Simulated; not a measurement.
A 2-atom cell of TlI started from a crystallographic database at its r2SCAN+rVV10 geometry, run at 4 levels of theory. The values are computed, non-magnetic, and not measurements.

The LDA input:
```yaml
crystal:
  lattice:
    - [4.1864248386, 0.0, 0.0]
    - [0.0, 4.1864248386, 0.0]
    - [0.0, 0.0, 4.1864248386]
  atoms:
    - { symbol: Tl, position: [0.0, 0.0, 0.0] }
    - { symbol: I, position: [0.5, 0.5, 0.5] }
kpoints:
  mp_grid: { grid: [6, 6, 6] }
  band_path:
    path:
      - [0.0, 0.0, 0.0]
      - [0.0, 0.5, 0.0]
      - [0.5, 0.5, 0.0]
      - [0.5, 0.5, 0.5]
      - [0.171875, 0.171875, 0.171875]
    npoints: 1
hamiltonian:
  xc: lda
scf:
  occupations: { method: fixed }
  n_extra_bands: 4
output:
  forces: true
  stress: true
  eigenvalues: true
  write_density: true
  write_potential: true
  elf: true
  volumetric_format: npy
```

Main results, then, where recorded, the levels near the gap in eV from the Fermi energy (columns number the bands from 0), one row a point of the path (Γ, X, M, R, Γ–R (0.34)):
```
Crystal: 2 atoms, lattice volume = 73.372 Å³
Symmetry: 48 space group operations
Space group: Pm-3m (ITA 221)
```
```
Basis set: ecut = 420 eV, 1365 PW (Γ)
Bands: 19, of which v1, the nominal top of the filled ones, is band 15 counted from 1 (14 counted from 0)
k-points: 20 of 216
Free energy (F): -18503.473877 eV
Fermi energy:    6.020530 eV
--- Stress (GPa, compression-positive) ---
       -1.996936       0.000000       0.000000
        0.000000      -1.996936       0.000000
        0.000000       0.000000      -1.996936
  P = ⅓ Tr σ = -1.9969 GPa (-19.969 kbar)
```
```tsv
band_10	band_11	band_12	band_13	band_14	band_15	band_16	band_17
-10.145	-4.638	-1.028	-1.028	-1.028	5.672	5.672	6.365
-10.142	-5.752	-0.388	-0.388	-0.096	1.701	4.582	4.582
-10.003	-4.331	-2.909	-2.909	-0.234	4.637	4.637	5.904
-10.099	-3.564	-1.815	-1.815	-1.815	1.441	1.441	1.441
-10.141	-5.049	-1.473	-1.473	0.003	4.017	4.825	4.825
```

With LDA the valence top lies at Γ–R (0.34 of the way from Γ) and the conduction bottom at R, 1.44 eV higher; the smallest vertical gap, at X, is 1.80 eV.

PBE+SOC. Against the first input these blocks differ (the band path and keys that only write files left aside):
```yaml
hamiltonian:
  xc: pbe
scf:
  occupations: { method: fixed }
  n_extra_bands: 8
magnetization:
  noncollinear: true
  spin_orbit: true
```

```
Basis set: ecut = 420 eV, 1365 PW (Γ)
Bands: 38, of which v1, the nominal top of the filled ones, is band 30 counted from 1 (29 counted from 0)
k-points: 20 of 216
Free energy (F): -18997.027459 eV
Fermi energy:    6.453547 eV
--- Stress (GPa, compression-positive) ---
        1.216421       0.000000       0.000000
        0.000000       1.216421       0.000000
        0.000000       0.000000       1.216421
  P = ⅓ Tr σ = 1.2164 GPa (12.164 kbar)
```
```tsv
band_20	band_21	band_22	band_23	band_24	band_25	band_26	band_27	band_28	band_29	band_30	band_31	band_32	band_33	band_34	band_35
-9.381	-9.381	-4.552	-4.552	-1.887	-1.887	-0.838	-0.838	-0.838	-0.838	4.837	4.837	5.654	5.654	5.654	5.654
-9.408	-9.408	-5.735	-5.735	-1.136	-1.136	-0.195	-0.195	0.000	0.000	1.579	1.579	4.108	4.108	5.009	5.009
-9.315	-9.315	-4.258	-4.258	-3.237	-3.237	-2.907	-2.907	-0.382	-0.382	4.022	4.022	4.847	4.847	6.133	6.133
-9.395	-9.395	-3.488	-3.488	-2.509	-2.509	-1.702	-1.702	-1.702	-1.702	0.722	0.722	1.764	1.764	1.764	1.764
-9.397	-9.397	-5.000	-5.000	-2.032	-2.032	-1.311	-1.311	-0.063	-0.063	3.494	3.494	4.724	4.724	5.249	5.249
```

The PBE+SOC gap is indirect, 0.72 eV (X to R), below the direct gap of 1.58 eV at X. The mean pressure is +1.22 GPa (compression positive), so PBE+SOC would enlarge the cell's volume.

Task: In the first input these blocks are replaced (the band path and keys that only write files left aside):
```yaml
kpoints:
  mp_grid: { grid: [4, 4, 4] }
hamiltonian:
  xc: r2scanh
```
What comes out?

Result:
```
Basis set: ecut = 500 eV, 1863 PW (Γ)
Bands: 19, of which v1, the nominal top of the filled ones, is band 15 counted from 1 (14 counted from 0)
k-points: 10 of 64
hybrid outer 1: dexx = +2.736e-4 eV, tail = 5.00e-7 eV
hybrid outer 2: dexx = +6.330e-9 eV, tail = 6.63e-9 eV, Δε = 3.88e-4 eV
Free energy (F): -18987.053610 eV
Fermi energy:    5.759847 eV
--- Stress (GPa, compression-positive) ---
        1.054563       0.000000       0.000000
        0.000000       1.054563       0.000000
        0.000000       0.000000       1.054563
  P = ⅓ Tr σ = 1.0546 GPa (10.546 kbar)
```
```tsv
band_10	band_11	band_12	band_13	band_14	band_15	band_16	band_17
-11.123	-4.505	-1.093	-1.093	-1.093	6.784	6.784	7.639
-11.119	-5.891	-0.453	-0.453	0.000	2.831	5.705	5.705
-10.885	-4.266	-3.026	-3.026	-0.291	5.776	5.776	7.157
-11.085	-3.455	-1.954	-1.954	-1.954	2.415	2.415	2.415
-11.108	-5.043	-1.545	-1.545	0.035	5.220	5.958	5.958
```
The r2SCANh gap is indirect, 2.38 eV (Γ–R (0.34 of the way from Γ) to R), below the direct gap of 2.83 eV at X. At this geometry r2SCANh finds +1.1 GPa, compression counted positive: its own equilibrium volume is larger. (The program warns that its thresholds are loose for a hybrid's stress.)

Task: In the first input these blocks are replaced (the band path and keys that only write files left aside):
```yaml
kpoints:
  mp_grid: { grid: [4, 4, 4] }
hamiltonian:
  xc: hse06
```
What comes out?

Result:
```
Basis set: ecut = 420 eV, 1365 PW (Γ)
Bands: 19, of which v1, the nominal top of the filled ones, is band 15 counted from 1 (14 counted from 0)
k-points: 10 of 64
Exchange kernel: α = 0.2500, screened, ω = 0.2079 Å⁻¹, Wigner–Seitz truncation, v(0) = 1038.4358 eV·Å³, q-mesh 4×4×4
hybrid outer 1: dexx = +5.055e-3 eV, tail = 1.11e-5 eV
hybrid outer 2: dexx = +2.283e-7 eV, tail = 8.32e-9 eV, Δε = 3.14e-3 eV
Free energy (F): -18966.511882 eV
Fermi energy:    5.862521 eV
--- Stress (GPa, compression-positive) ---
        1.283286       0.000000       0.000000
        0.000000       1.283286       0.000000
        0.000000       0.000000       1.283286
  P = ⅓ Tr σ = 1.2833 GPa (12.833 kbar)
```
```tsv
band_10	band_11	band_12	band_13	band_14	band_15	band_16	band_17
-11.611	-4.608	-1.194	-1.194	-1.194	6.508	6.508	7.518
-11.608	-6.079	-0.539	-0.539	0.000	2.572	5.542	5.542
-11.332	-4.328	-3.186	-3.186	-0.362	5.634	5.634	7.051
-11.566	-3.470	-2.090	-2.090	-2.090	2.208	2.208	2.208
-11.592	-5.178	-1.661	-1.661	-0.003	5.019	5.789	5.789
```
HSE06 gives an indirect gap of 2.21 eV, from X to R; the least direct gap is 2.57 eV at X. At this geometry HSE06 finds +1.3 GPa, compression counted positive: its own equilibrium volume is larger. (The program warns that its thresholds are loose for a hybrid's stress.)

The hybrids run on coarser meshes, which limits their stresses and small splittings of levels.

Totals of different functionals, or with and without spin-orbit coupling, can't be compared.

Only the levels marked +SOC include spin-orbit coupling.

The meshes of the hybrids are coarse, so their gaps aren't converged to the digits shown.

Time and hardware: 7 timed runs behind this (inputs of 2 atoms) took 1.4 to 41 s of wall time each (median 9.3 s), on 2 threads (processor not recorded). Among them: LDA single point, 1.4 s; PBE band structure, 2 s; r2SCAN+rVV10 relaxation, 15 s; HSE06 single point, 36 s; r2SCANh single point, 41 s. Launch command: `dft run input.yaml --threads 2 --pin off --max-ram 2211MiB --backend cpu --events-out ev --progress --plain --runs-dir out`. This isn't a like-for-like benchmark. The program was a development build.
